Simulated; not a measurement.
# VPt₃, one cell by several methods

```
V Pt
1.0
     3.87000    0.00000    0.00000
     0.00000    3.87000    0.00000
     0.00000    0.00000    3.87000
V Pt
1 3
Direct
  0.00000 0.00000 0.00000
  0.00000 0.50000 0.50000
  0.50000 0.00000 0.50000
  0.50000 0.50000 0.00000
```

Atom numbers follow the list: V1, Pt2, Pt3, Pt4.

The geometry is COD entry 1522417, unchecked; take it as a test cell.

Other magnetic orders may lie lower; this is the state that the run reached.

No spin–orbit coupling, which matters for the heavy atoms here.

All numbers are computed: DFT, PBE, PAW with the program's default frozen-core files, scalar-relativistic; DFT, PBE, all-electron LAPW, scalar-relativistic.

For PAW: a Γ-centred 10×10×10 k mesh, Fermi–Dirac smearing of 0.05 eV, cutoff 420 eV, spin-polarised from start moments V1 1.5 μB. LAPW targets a basis error of 1 meV/atom. The runs share mesh, smearing and spin set-up. Plane-wave (PAW) pressures include the program's estimate of the Pulay term.

Stress and pressure are positive in compression.

Levels count from the Fermi level.

PAW results:

| quantity | PAW |
| --- | --- |
| pressure (GPa) | 9.96 |
| moment of the cell (μB) | 1.252 |
| highest filled spin-up level at Γ (eV) | -0.203 |
| lowest empty spin-up level at Γ (eV) | 0.347 |
| highest filled spin-up level at M (eV) | -0.293 |
| lowest empty spin-up level at M (eV) | 1.816 |

Task: What does all-electron LAPW give for the same quantities?

Result: 
| quantity | LAPW |
| --- | --- |
| pressure (GPa) | 9.93 |
| moment of the cell (μB) | 1.252 |
| highest filled spin-up level at Γ (eV) | -0.201 |
| lowest empty spin-up level at Γ (eV) | 0.348 |
| highest filled spin-up level at M (eV) | -0.288 |
| lowest empty spin-up level at M (eV) | 1.817 |

Run times: of two timed runs behind this (inputs of 4 atoms), the shorter took 37 s of wall time and the longer 4.4 min, on one thread (processor not recorded). The program was a development build.
